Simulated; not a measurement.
YbCu₄Au

Method: PBE, scalar-relativistic; no spin polarisation; PAW, 420 eV, Γ-centred 8×8×8 mesh, 0.05 eV Gaussian smearing; PAW files: the program's generated set soft_2.

```xyz
6
Lattice="0.0000 3.5704 3.5704 3.5704 0.0000 3.5704 3.5704 3.5704 0.0000" Properties=species:S:1:pos:R:3 pbc="T T T"
Au    1.7852    1.7852    1.7852
Cu    2.6821    4.4586    2.6821
Cu    2.6821    2.6821    4.4586
Cu    4.4586    4.4586    4.4586
Cu    4.4586    2.6821    2.6821
Yb    0.0000    0.0000    0.0000
```

The chain of runs began from a structure of the Materials Project database, expanded in volume; all values here are this work's own. Such entries can be computed or ordered models and not known phases.

The run above is the reference. The same cell was run again with other input settings; several of them aren't fit for production, so the rows show the settings' effect and aren't properties of the material.

```tsv
keys changed	outcome	ΔE (meV/atom)	P (GPa)	gap on the mesh (eV)	cell moment (μB)	largest force component (eV/Å)	SCF iterations	rough core-seconds	new warnings
none (reference)	converged	0.0	0.0	metal	–	0.001	–	–	–
scf.occupations.method: "gaussian" → "methfessel_paxton"; scf.occupations.width: 0.05 → 0.2; kpoints.mp_grid.grid: [8, 8, 8] → [12, 12, 12]	converged	2.4	-0.1	metal	–	0.002	15	80	–
scf.eigensolver.kind: "davidson"; basis.xc_grid: 2; scf.occupations.width: 0.05 → 0.01	converged	0.1	-0.1	metal	–	0.000	10	40	–
hamiltonian.hubbard: {"sites": [{"species": "Cu", "l": "d", "u_eff": 8.0}], "double_counting": "amf"}	converged	–	0.0	metal	–	0.000	17	40	filled band counts differ across k points
scf.occupations.method: "gaussian" → "methfessel_paxton"; scf.occupations.width: 0.05 → 0.3; scf.eigensolver.kind: "davidson"; basis.precision: "f64"	converged	10.4	-0.1	metal	–	0.002	16	60	–
accuracy: "low"; scf.occupations.method: "gaussian" → "cold"; scf.occupations.width: 0.05 → 0.1	converged	-0.7	0.0	metal	–	0.000	15	30	–
scf.convergence.dr2_threshold: 1e-08	converged	0.0	0.0	metal	–	0.001	10	40	stress scf threshold loose
```

ΔE is the energy with the smearing extrapolated to zero. It is left out where the change alters the Hamiltonian or the spin treatment. The varied runs start from atomic densities (corrected by the program's trained start where that serves), with the default search for lower states unless a row changes it.

**Question.** What happens with these changes: kpoints.mp_grid.grid: [8, 8, 8] → [6, 6, 6]; scf.n_extra_bands: 8?

**Answer.** outcome converged, ΔE (meV/atom) 4.6, P (GPa) 0.0, gap on the mesh (eV) metal, largest force component (eV/Å) 0.013, SCF iterations 9, rough core-seconds 18.

2 further runs (cut off, refused for memory, with changed atoms or starts, or in doubt) are left out.

Of the reference: Without a U the 4f levels of Yb lie too near the Fermi level, so their share of the states there, and what hangs on it, is overstated. Scalar-relativistic only: spin–orbit splittings of the heavy atoms' levels are missing. Spin polarisation wasn't allowed in this run, so with an open shell this may not be the ground state.

Hardware for the timed runs behind this: 4 threads of Arm Neoverse V2. The hosts were shared, and the program was a development build.
